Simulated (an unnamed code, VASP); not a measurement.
# Two plane-wave programs on ZnO

```
Zn O
1.0
     3.24198    0.00000    0.00000
    -1.62099    2.80764    0.00000
     0.00000    0.00000    5.22764
Zn O
2 2
Direct
  0.33333 0.66667 0.00145
  0.66667 0.33333 0.50145
  0.33333 0.66667 0.38065
  0.66667 0.33333 0.88065
```

Alike in both runs: functional RPBE; dispersion D4; k mesh 8 × 8 × 6; occupations gaussian, width 0.05 eV; no spin polarisation.

The unnamed code relaxed the structure, and its values are those at the end. VASP's run is a single point on that final structure, the one shown.

|  | VASP | unnamed code |
| --- | --- | --- |
| version | VASP 6.6.1 | unnamed code |
| potentials or method | VASP PAW PBE potentials, release 64 (Zn, O) | scalar-relativistic, plane waves, PAW |
| plane-wave cutoff (eV) | 520 | 420 |
| valence electrons in the cell | 36 | 36 |

```tsv
	VASP	unnamed code	unnamed code less VASP
gap on the k mesh at the Fermi level (eV)	0.87	0.90	+0.024
least direct gap on the mesh (eV)	0.87	0.90	+0.024
pressure (GPa)	3.1	1.9	-1.21
rms of the force components (eV/Å)	0.001	0.003	+0.0017
dispersion energy (meV/atom)	-509.1	-509.2	-0.10
```

Caveats: the PAW data sets were made with another functional, which shifts forces and pressure a little (VASP).

Run times:

|  | unnamed code | VASP |
| --- | --- | --- |
| wall time | 3 s | not given |
| run on | 4 threads | 1 core |
| processor | Arm Neoverse V2 | Intel Xeon Platinum 8259CL (Skylake/Cascade Lake) |
| launch command | `dft run input.yaml --threads 4 --pin off --max-ram 8192MiB --backend cpu --events-out ev --progress --plain --runs-dir out` | `mpirun -np 1 vasp_std > vasp.out` |

Each time is that of a single run on a shared host, so it is rough. The unnamed code's time covers its whole relaxation, of 2 steps. The unnamed code was a development build.
